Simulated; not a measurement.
**Ti3C2: a vibration from a frozen displacement**

Theory: DFT r2SCAN, scalar-relativistic, plane waves, PAW. The runs took a 500 eV cutoff, a Γ-centred 12×12×4 mesh and Gaussian smearing (0.15 eV). No spin polarisation. Energies are free energies at this smearing, counted from the undisturbed cell; pressure is positive in compression.

Reference structure (relaxed at this level; it needn't be the usual structure):

```
Ti C
1.0
     3.06405    0.00000    0.00000
    -1.53202    2.65354    0.00000
     0.00000    0.00000   15.11852
Ti C
6 4
Direct
  0.33333 0.66667 0.84420
  0.66667 0.33333 0.34420
  0.66667 0.33333 0.15580
  0.33333 0.66667 0.65580
  0.00000 0.00000 0.00000
  0.00000 0.00000 0.50000
  0.66667 0.33333 0.91416
  0.33333 0.66667 0.41416
  0.66667 0.33333 0.58584
  0.33333 0.66667 0.08584
```

Every C atom is moved by x along the Cartesian unit vector (-0.500, -0.866, 0.000); the cell and all other atoms stay fixed. The cell's volume is 122.92 Å³; the moved atoms weigh 48.044 u together and the others 287.202 u. Some rows repeat others by symmetry and weren't run.

```csv
x (Å),ΔE (meV/cell),total force on the moved atoms along the move (eV/Å),pressure (GPa)
-0.2000,1205.44,11.9812,3.9018
-0.1750,924.21,10.5151,2.9963
-0.1500,679.80,9.0351,2.2091
-0.1250,472.54,7.5444,1.5414
-0.1000,302.65,6.0448,0.9940
-0.0750,170.34,4.5390,0.5676
-0.0500,75.74,3.0285,0.2627
-0.0250,18.94,1.5151,0.0796
0.0000,0.00,0.0000,0.0185
0.0250,18.94,-1.5151,0.0796
0.0500,75.74,-3.0285,0.2627
0.0750,170.34,-4.5390,0.5676
0.1000,302.65,-6.0448,0.9940
0.1250,472.54,-7.5444,1.5414
0.1500,679.80,-9.0351,2.2091
0.1750,924.21,-10.5151,2.9963
0.2000,1205.44,-11.9812,3.9018
```

Problem. What frequency belongs to this motion?

Solution. The force constant is k = −dF/dx = 60.604 eV/Å², from the parabola through x = -0.0250, 0 and 0.0250. In every cell the moved atoms swing against the rest, so the mass is μ = m₁m₂/(m₁ + m₂) = 41.159 u, and ν̃ = 521.5 cm⁻¹ × √(|k|/μ) = 633 cm⁻¹. The pattern needn't be a normal mode: ν̃² is then a weighted mean of the squared nonzero frequencies at the zone centre of this cell, so it lies between the lowest and the highest of them.

Problem. How far does the harmonic law reach?

Solution. At x = -0.200 Å, kx²/2 = 1212.08 meV against the computed 1205.44 meV (-0.5 %): the well is still close to harmonic there.

Problem. The pressure changes with x². What does that say about the frequency under compression?

Solution. With E = k(V)x²/2, k ∝ V^(−2γ) and x scaling with the cell as V^(1/3), P − P0 = −∂E/∂V = (2γ − 2/3) ΔE/V. At x = 0.0500 Å, V(P − P0) = 122.92 × 0.24414 / 160.2 eV = 187.31 meV and ΔE = 75.74 meV, so γ = 1/3 + V(P − P0)/(2ΔE) = 1.57. This is the Grüneisen parameter of the motion under uniform scaling of the cell: shrinking the cell evenly by 1 % in volume raises the frequency by about 1.57 %.

In a metal these slopes depend on the k mesh and the smearing.

Timing: 9 of the runs behind this (r2SCAN single point; inputs of 10 atoms) took 21 to 40 s of wall time each (median 33 s), on 2 threads of AMD EPYC 7R43 (Zen 3) or Intel Xeon 6975P-C (Granite Rapids). Launch command: `dft run input.yaml --threads 2 --pin off --max-ram 5120MiB --backend cpu --events-out ev --progress --plain --runs-dir out`. The hosts were shared with other jobs. The program was a development build.
